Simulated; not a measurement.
# NbRh (Pmma): notebook

The runs below take NbRh through relaxation of cell and atoms, with PBE.

Everything below comes from runs of the program. Logs are shortened: lines on timing, memory, paths and dates and some standing lists are left out, and cuts for length are marked.

## Step 1: The crystal as given

The structure is orthorhombic, space group Pmma (No. 51). Conventional cell: a = 4.510 Å, b = 2.813 Å, c = 4.808 Å, α = 90.00°, β = 90.00°, γ = 90.00°. Rh (site symmetry mm2) is surrounded by 8 Nb at 2.74 to 2.83 Å and 4 Rh at 2.80 to 2.81 Å. Around Nb (site symmetry mm2) lie 8 Rh at 2.74 to 2.83 Å and 4 Nb at 2.81 to 2.85 Å.

## Step 2: Relaxation of cell and atoms, PBE, target pressure 2 GPa, at which the enthalpy is minimised

The input, input.yaml:

```yaml
crystal:
  lattice:
    - [4.51, 0.0, 0.0]
    - [0.0, 2.813, 0.0]
    - [0.0, 0.0, 4.808]
  atoms:
    - { symbol: Rh, position: [0.75, 0.5, 0.328] }
    - { symbol: Rh, position: [0.25, 0.5, 0.672] }
    - { symbol: Nb, position: [0.75, 0.0, 0.818] }
    - { symbol: Nb, position: [0.25, 0.0, 0.182] }
hamiltonian:
  xc: pbe
  pseudopotentials: { kind: paw }
kpoints:
  mp_grid: { grid: [5, 7, 5] }
scf:
  occupations: { method: fermi_dirac, width: 0.05 }
output:
  forces: true
  stress: true
  eigenvalues: true
relax:
  f_tol: 0.01
  max_steps: 40
  cell: { stress_tol: 0.05, p_target: 2.0 }
```

Potentials or basis: built-in PAW.

Run with:

```bash
> dft run input.yaml --threads 2 --pin off --max-ram 5632MiB --backend cpu --events-out ev --progress --plain --runs-dir out
```

Standard output:

```text
Warning: RAYON_NUM_THREADS=2 ignored (pool sized by the plan → 2); use --threads N
Engine: dft, aarch64-unknown-linux-gnu
Pseudopotentials: kind: paw
Pseudopotential: Rh, paw, valence charge 17, recommended cutoff 420 eV (normal), Rh.paw
Pseudopotential: Nb, paw, valence charge 13, recommended cutoff 420 eV (normal), Nb.paw
Functional definition: PBE
  parameter kappa = 0.804
  parameter beta = 0.06672455060314922
  exchange = pbe_x(kappa = kappa, mu = beta*pi^2/3)
  correlation = pbe_c(beta = beta)
Crystal: 4 atoms, lattice volume = 60.997 Å³
Basis set: ecut = 420 eV, 1183 PW (Γ), exchange–correlation on 64×40×72 points (8 copies of the dense FFT grid, shifted against one another)
Bands: 36, of which v1, the nominal top of the filled ones, is band 30 counted from 1 (29 counted from 0)
Symmetry: 8 space group operations
Space group: Pmma (ITA 51), of the structure as read, at distance tolerance 3.9e-5 Å
k-points: 36 of 175
Non-local potential: Rh, projectors of the file, l = 0: 3, l = 1: 2, l = 2: 2, l = 3: 1
Non-local potential: Nb, projectors of the file, l = 0: 3, l = 1: 2, l = 2: 2, l = 3: 1
PAW form: soft (Blöchl's): semilocal exchange-correlation on the pseudo side does not see the compensation charge
PAW one-centre angular grid: Rh, 590 points (default); XC on 64 Gauss nodes
PAW one-centre angular grid: Nb, 590 points (default); XC on 64 Gauss nodes
Initial density: superposition of atomic densities (neutral atoms: chi_scale 0, normalization atom), corrected by the library's trained network
Initial wavefunctions: pseudopotential atomic-orbital guess
Functional: x = pbe(κ = 0.804, μ = 0.2195149727645171), c = pbe(β = 0.06672455060314922)
SCF iter   1: F=—  HF=-21911.769166 eV  |F-HF|=—  |Δ(HF+E_count)|=         —  Δρ=1.09e-2  dr2=9.78e-2  ethr=1.77e-3  ⟨swp⟩=5.4  Hψ=4254  notcnv=0
preconditioner: auto → Kerker (q_TF=auto, 2.721 Å⁻¹)  [metal: Δε(μ)=0.006 eV  Ē_g=4.698 eV  σ=0.050 eV  W_gap=0.03  n_scr=20 (ndim 8)  ℏωp=25.2 eV  f_vac=0.000  D(μ)=5.22/eV (n_scr^D=68)]
SCF iter   2: F=—  HF=-21911.761486 eV  |F-HF|=—  |Δ(HF+E_count)|=   7.68e-3  Δρ=4.78e-3  dr2=1.78e-2  ethr=1.63e-4  ⟨swp⟩=1.8  Hψ=1652  notcnv=0  defer=2
SCF iter   3: F=—  HF=-21911.759923 eV  |F-HF|=—  |Δ(HF+E_count)|=   1.56e-3  Δρ=1.02e-3  dr2=5.76e-4  ethr=2.97e-5  ⟨swp⟩=1.9  Hψ=1467  notcnv=0  defer=2
SCF iter   4: F=—  HF=-21911.759906 eV  |F-HF|=—  |Δ(HF+E_count)|=   1.61e-5  Δρ=1.79e-4  dr2=1.64e-5  ethr=9.61e-7  ⟨swp⟩=2.1  Hψ=1778  notcnv=0  defer=2
SCF iter   5: F=—  HF=-21911.759930 eV  |F-HF|=—  |Δ(HF+E_count)|=   2.37e-5  Δρ=5.53e-5  dr2=1.43e-6  ethr=2.74e-8  ⟨swp⟩=2.4  Hψ=2166  notcnv=0  defer=2
SCF iter   6: F=—  HF=-21911.759930 eV  |F-HF|=—  |Δ(HF+E_count)|=   1.47e-7  Δρ=1.62e-5  dr2=1.19e-7  ethr=2.39e-9  ⟨swp⟩=2.0  Hψ=1756  notcnv=0  defer=2
SCF iter   7: F=-21911.759930 eV  HF=-21911.759930 eV  |F-HF|=6.42e-9  |Δ(HF+E_count)|=   1.46e-9  Δρ=5.24e-6  dr2=1.13e-8  ethr=1.67e-10  ⟨swp⟩=3.9  Hψ=3734  notcnv=0
SCF 1 converged in 7 iterations: F = -21911.759930 eV  dr2 = 1.13e-8
relax step   1: F+E_penalty+E_count = -21911.75992995 eV  Δ(F+E_penalty+E_count) = +0.000e0 eV  max|allowed force component| = 7.294e-1 eV/Å  Δτ_max = 0.0000 Å  P = +10.266 GPa  Ω = 60.997 Å³  (7 SCF iters, dr2 threshold 1.00e-7 eV, accepted)
Crystal: 4 atoms, lattice volume = 67.120 Å³
Basis set: ecut = 420 eV, 1331 PW (Γ), exchange–correlation on 64×40×72 points (8 copies of the dense FFT grid, shifted against one another)
Initial density: handed on by an earlier stage of this run
Initial wavefunctions: those handed on with the density
SCF iter   1: F=—  HF=-21912.156757 eV  |F-HF|=—  |Δ(HF+E_count)|=         —  Δρ=4.51e-2  dr2=2.51e0  ethr=3.10e-3  ⟨swp⟩=7.6  Hψ=5037  notcnv=0
preconditioner: auto → Kerker (q_TF=auto, 2.678 Å⁻¹)  [metal: Δε(μ)=0.017 eV  Ē_g=4.370 eV  σ=0.050 eV  W_gap=0.09  n_scr=20 (ndim 8)  ℏωp=24.0 eV  f_vac=0.000  D(μ)=5.17/eV (n_scr^D=66)]
SCF iter   2: F=—  HF=-21911.887390 eV  |F-HF|=—  |Δ(HF+E_count)|=   2.69e-1  Δρ=2.18e-2  dr2=6.29e-1  ethr=3.10e-3  ⟨swp⟩=1.9  Hψ=1678  notcnv=0  defer=1
SCF iter   3: F=—  HF=-21911.788455 eV  |F-HF|=—  |Δ(HF+E_count)|=   9.89e-2  Δρ=5.28e-3  dr2=1.04e-2  ethr=1.05e-3  ⟨swp⟩=2.0  Hψ=1988  notcnv=0  defer=1
SCF iter   4: F=—  HF=-21911.787838 eV  |F-HF|=—  |Δ(HF+E_count)|=   6.17e-4  Δρ=8.18e-4  dr2=5.41e-4  ethr=1.73e-5  ⟨swp⟩=2.3  Hψ=1885  notcnv=0  defer=1
[... 59 lines left out ...]
SCF iter   6: F=-21911.931448 eV  HF=-21911.931448 eV  |F-HF|=7.28e-12  |Δ(HF+E_count)|=  1.46e-11  Δρ=1.26e-7  dr2=8.97e-12  ethr=1.00e-12  ⟨swp⟩=1.2  Hψ=2768  notcnv=0
SCF 6 converged in 6 iterations: F = -21911.931448 eV  dr2 = 8.97e-12
relax step   6: F+E_penalty+E_count = -21911.93144807 eV  Δ(F+E_penalty+E_count) = -7.098e-5 eV  max|allowed force component| = 5.574e-4 eV/Å  Δτ_max = 0.0001 Å  P = +1.996 GPa  Ω = 63.289 Å³  energy of the carried Pulay correction = -1.037e-3 eV  (6 SCF iters, dr2 threshold 6.88e-9 eV, accepted)
Initial wavefunctions: pseudopotential atomic-orbital guess (no wavefunctions were taken with the density)
iter 1 solved again at ethr=1.18e-7 eV; its pass at ethr=3.10e-3 eV (dr2=7.09e-5 eV) is discarded
SCF iter   1: F=—  HF=-21911.932256 eV  |F-HF|=—  |Δ(HF+E_count)|=         —  Δρ=3.86e-4  dr2=2.50e-6  ethr=1.18e-7  ⟨swp⟩=3.0  Hψ=7310  notcnv=0
preconditioner: auto → Kerker (q_TF=auto, 2.704 Å⁻¹)  [metal: Δε(μ)=0.017 eV  Ē_g=4.497 eV  σ=0.050 eV  W_gap=0.08  n_scr=20 (ndim 8)  ℏωp=24.7 eV  f_vac=0.000  D(μ)=5.25/eV (n_scr^D=68)]
SCF iter   2: F=—  HF=-21911.932427 eV  |F-HF|=—  |Δ(HF+E_count)|=   1.71e-4  Δρ=1.96e-4  dr2=6.34e-7  ethr=4.17e-9  ⟨swp⟩=1.3  Hψ=1512  notcnv=0
SCF iter   3: F=—  HF=-21911.932476 eV  |F-HF|=—  |Δ(HF+E_count)|=   4.92e-5  Δρ=4.83e-6  dr2=1.62e-9  ethr=1.06e-9  ⟨swp⟩=1.9  Hψ=2198  notcnv=0
SCF iter   4: F=—  HF=-21911.932476 eV  |F-HF|=—  |Δ(HF+E_count)|=   2.36e-8  Δρ=8.11e-7  dr2=1.94e-10  ethr=2.69e-12  ⟨swp⟩=2.3  Hψ=2337  notcnv=0
iter 5 did not close the SCF: its close was put off for the readings that it lacked (scf_convergence_deferred on its scf_iter line)
SCF iter   5: F=-21911.932476 eV  HF=-21911.932476 eV  |F-HF|=3.64e-12  |Δ(HF+E_count)|=  6.18e-11  Δρ=1.33e-7  dr2=7.48e-12  ethr=1.00e-12  ⟨swp⟩=1.0  Hψ=1296  notcnv=0
SCF iter   6: F=-21911.932476 eV  HF=-21911.932476 eV  |F-HF|=3.64e-12  |Δ(HF+E_count)|=    0.00e0  Δρ=3.08e-8  dr2=3.51e-13  ethr=1.00e-12  ⟨swp⟩=2.0  Hψ=3830  notcnv=0
SCF 7 converged in 6 iterations: F = -21911.932476 eV  dr2 = 3.51e-13
relax step   7: F+E_penalty+E_count = -21911.93247633 eV  Δ(F+E_penalty+E_count) = -1.028e-3 eV  max|allowed force component| = 6.431e-4 eV/Å  Δτ_max = 0.0000 Å  P = +1.995 GPa  Ω = 63.289 Å³  stress off target by 2.76e-2 GPa  SCF on the basis re-selected at this cell (its energy is not comparable with the rows above)  (6 SCF iters)
basis re-selected at this cell: Δ(F+E_penalty+E_count) = -1.028e-3 eV, ΔP = -0.001 GPa vs the last step (what re-selecting the basis moved, of the pressure what is left beyond the Pulay correction that the steps carried, after the strain that the cell walked since its last selection, with what the two solves' SCF thresholds leave and, on support functions, any second-order correction that the steps lacked; it is no measure of the basis error at this ecutwfc). This SCF's stress stands 2.76e-2 GPa from its target on what of the cell is left free (relax.cell.stress_tol is 5.00e-2 GPa) and its largest allowed force component is 6.43e-4 eV/Å (relax.f_tol is 1.00e-2 eV/Å): within both
SCF converged after 6 iterations
Free energy (F): -21911.932476 eV
Harris-Foulkes:  -21911.932476 eV  (|F-HF|=3.64e-12)
Internal energy: -21911.890248 eV  (E = F + TS)
E sigma→0 (E₀):  -21911.911362 eV
Entropy (-TS):   -0.042228 eV (-10.557 meV/atom)
Fermi energy:    20.095740 eV
--- Per-component energies (eV) ---
  E_band       = -334.656252
  E_kinetic    = 1937.761125
  E_local      = -4856.501257  (includes V_loc(G=0)·N_el)
  E_nonlocal   = 946.687088
  E_hartree    = 1689.845468
  E_xc         = -796.491167
  E_vxc        = -985.162593  (∫ρ·V_xc dr)
  E_paw        = -13320.172295  (= ΣΔE_a)
  E_vpaw       = -757.133276  (= ΣTr[D̂ρ^β])
  E_aug_tail   = 0.001751  (compensation charges beyond the density's cutoff)
  E_ewald      = -7513.020961
  E_smearing   = -0.042228  (= −TS)
  E_closure    = 0.000000  (closes the sum)
  Σ components = -21911.932476   (vs F -21911.932476, Δ=0.00e0)
--- Forces (eV/Å), atoms counted from 1 ---
  atom   1  Rh    -0.00000000     0.00000000     0.00013446
  atom   2  Rh     0.00000000    -0.00000000    -0.00013446
  atom   3  Nb     0.00000000    -0.00000000    -0.00064313
  atom   4  Nb     0.00000000     0.00000000     0.00064313
  max |Σ_I F_I| component: 0.00e0 eV/Å
--- Stress (GPa, compression-positive) ---
        1.972381      -0.000000      -0.000000
       -0.000000       2.002910      -0.000000
       -0.000000      -0.000000       2.010716
  P = ⅓ Tr σ = 1.9953 GPa (19.953 kbar)
--- Band table (eV; the first three rows and the last of 36) ---
  k-point 0: bands = ["-58.4101", "-58.3977", "-34.8718", "-34.8062", "-26.3827", "-26.3402", "-26.2864", "-26.2801", "-26.1688", "-26.1542", "-11.1149", "-11.0824", "-10.8293", "-10.7636", "-10.3449", "-10.2932", "13.0272", "14.9227", "15.0303", "15.1164", "15.3830", "17.5691", "17.6687", "17.9145", "18.4799", "18.6139", "18.6187", "18.7613", "19.4800", "19.8651", "19.9617", "20.7183", "21.3444", "22.7064", "23.6271", "23.6730"]
  k-point 1: bands = ["-58.4100", "-58.3978", "-34.8718", "-34.8074", "-26.3815", "-26.3369", "-26.2875", "-26.2788", "-26.1685", "-26.1544", "-11.1102", "-11.0794", "-10.8494", "-10.7693", "-10.3455", "-10.2939", "13.3716", "15.0898", "15.1865", "15.3683", "15.4314", "17.4752", "17.7367", "18.1101", "18.3520", "18.3926", "18.5382", "18.7375", "19.3240", "19.4654", "19.7181", "20.4625", "20.7754", "23.0680", "23.2096", "23.5183"]
  k-point 2: bands = ["-58.4099", "-58.3980", "-34.8718", "-34.8092", "-26.3796", "-26.3314", "-26.2894", "-26.2769", "-26.1680", "-26.1548", "-11.1021", "-11.0715", "-10.8848", "-10.7789", "-10.3466", "-10.2951", "14.2424", "15.0586", "15.5052", "15.6263", "16.0458", "17.1152", "17.3964", "17.8911", "18.2062", "18.3636", "18.5285", "18.6502", "18.9233", "19.2229", "19.4951", "20.2264", "20.5344", "21.4757", "22.5054", "22.8954"]
  k-point 35: bands = ["-58.3866", "-58.3830", "-34.7354", "-34.7173", "-26.3925", "-26.3872", "-26.3486", "-26.3369", "-26.2524", "-26.2508", "-11.2774", "-11.2550", "-11.0184", "-11.0028", "-10.6919", "-10.6661", "14.9243", "15.0301", "15.2800", "15.3431", "16.1962", "16.2443", "16.5441", "16.7157", "18.4533", "19.0345", "20.0605", "20.2548", "20.4217", "21.0158", "21.5273", "21.7891", "21.9436", "22.5121", "23.0964", "23.4488"]
--- Relaxed structure (6 steps of the walk, 5 accepted, 1 SCFs on fresh bases) ---
  F+E_penalty+E_count = -21911.93247633 eV   max|allowed force component| = 6.431e-4 eV/Å   (the final SCF, on the basis selected at the relaxed cell)
  cell:  # Å, volume = 63.2889 Å³
    - [4.5818342379706625, -7.102327528750075e-33, -8.8261934337865e-34]
    - [-4.429899631568506e-33, 2.825406322540439, 3.3146536057907126e-18]
    - [-9.409387589721838e-34, 5.6654299810315475e-18, 4.888854336948553]
  atoms:
    - { symbol: Rh, position: [0.7499999999999999, 0.49999999999999994, 0.3118760059375695] }
    - { symbol: Rh, position: [0.25, 0.49999999999999994, 0.6881239940624306] }
    - { symbol: Nb, position: [0.7499999999999999, -1.4325733760727394e-18, 0.8029012180004588] }
    - { symbol: Nb, position: [0.25, 1.4325733760727394e-18, 0.19709878199954114] }
```

Run time: 14 s. Hardware: 2 threads of Arm Neoverse V2, shared host; peak memory 0.34 GiB.

What came out:

```yaml
Free_energy: -21911.9325 eV
Relaxed_volume: 15.82 Å³/atom
Relaxed_cell: a = 4.582 Å, b = 2.825 Å, c = 4.889 Å, α = 90.00°, β = 90.00°, γ = 90.00°
Space_group_after_relaxing_to_0.05_Å: Pmma (No. 51)
Energy_change_on_relaxing_the_enthalpy_is_what_falls: -43.1 meV/atom
Ionic_steps: 6
Pressure_after_relaxing: 2.0 GPa
Band_gap_on_the_k_mesh: none (metal or under the smearing width)
```

Step by step:
```tsv
step	energy change (eV)	largest force (eV/Å)	volume (Å³)
1	0.0000	0.7294	61.00
2	-0.1725	0.0693	63.61
3	-0.1718	0.0106	63.32
4	-0.1714	0.0008	63.28
5	-0.1715	0.0006	63.29
6	-0.1725	0.0006	63.29
```

Final structure:
```
Rh Nb
1.0
     4.58183    0.00000    0.00000
     0.00000    2.82541    0.00000
     0.00000    0.00000    4.88885
Rh Nb
2 2
Direct
  0.75000 0.50000 0.31188
  0.25000 0.50000 0.68812
  0.75000 0.00000 0.80290
  0.25000 0.00000 0.19710
```

Caveat: the plane-wave basis is chosen anew once the cell has moved, so the energies of steps on either side of that aren't comparable.

## Step 3: Relaxation of cell and atoms, PBE, target pressure 5 GPa, at which the enthalpy is minimised

Changes to input.yaml since step 2:

```diff
@@ -21,2 +21,6 @@
   eigenvalues: true
+  write_density: true
+  write_potential: true
+  elf: true
+  volumetric_format: npy
 relax:
@@ -24,2 +28,2 @@
   max_steps: 40
-  cell: { stress_tol: 0.05, p_target: 2.0 }
+  cell: { stress_tol: 0.05, p_target: 5.0 }
```

Potentials or basis: built-in PAW.

Run with:

```bash
> dft run input.yaml --threads 2 --pin off --max-ram 5632MiB --backend cpu --events-out ev --progress --plain --runs-dir out
```

Run time: 15 s. Hardware: 2 threads of Arm Neoverse V2, shared host; peak memory 0.36 GiB.

Results (log left out):

```
Free energy                                            : -21911.9147 eV
Relaxed volume                                         : 15.62 Å³/atom
Relaxed cell                                           : a = 4.562 Å, b = 2.813 Å, c = 4.868 Å, α = 90.00°, β = 90.00°, γ = 90.00°
Space group after relaxing (to 0.05 Å)                 : Pmma (No. 51)
Energy change on relaxing (the enthalpy is what falls) : -38.7 meV/atom
Ionic steps                                            : 6
Pressure after relaxing                                : 5.0 GPa
Band gap on the k mesh                                 : none (metal or under the smearing width)
```

The path:
```
step  energy change (eV)  largest force (eV/Å)  volume (Å³)
   1              0.0000                0.7294        61.00
   2             -0.1513                0.0501        62.40
   3             -0.1536                0.0140        62.45
   4             -0.1544                0.0057        62.48
   5             -0.1541                0.0013        62.47
   6             -0.1547                0.0013        62.47
```

Final structure:
```
Rh Nb
1.0
     4.56157    0.00000    0.00000
     0.00000    2.81323    0.00000
     0.00000    0.00000    4.86796
Rh Nb
2 2
Direct
  0.75000 0.50000 0.31227
  0.25000 0.50000 0.68773
  0.75000 0.00000 0.80371
  0.25000 0.00000 0.19629
```

Levels at points of the mesh, in eV from the Fermi level:
| k point | band 27 | band 28 | band 29 | band 30 | band 31 | band 32 | band 33 | band 34 |
| --- | --- | --- | --- | --- | --- | --- | --- | --- |
| (0.00, 0.00, 0.00) | -1.49 | -1.36 | -0.63 | -0.23 | -0.13 | 0.62 | 1.29 | 2.66 |

Caveat: the plane-wave basis is chosen anew once the cell has moved, so the energies of steps on either side of that aren't comparable.
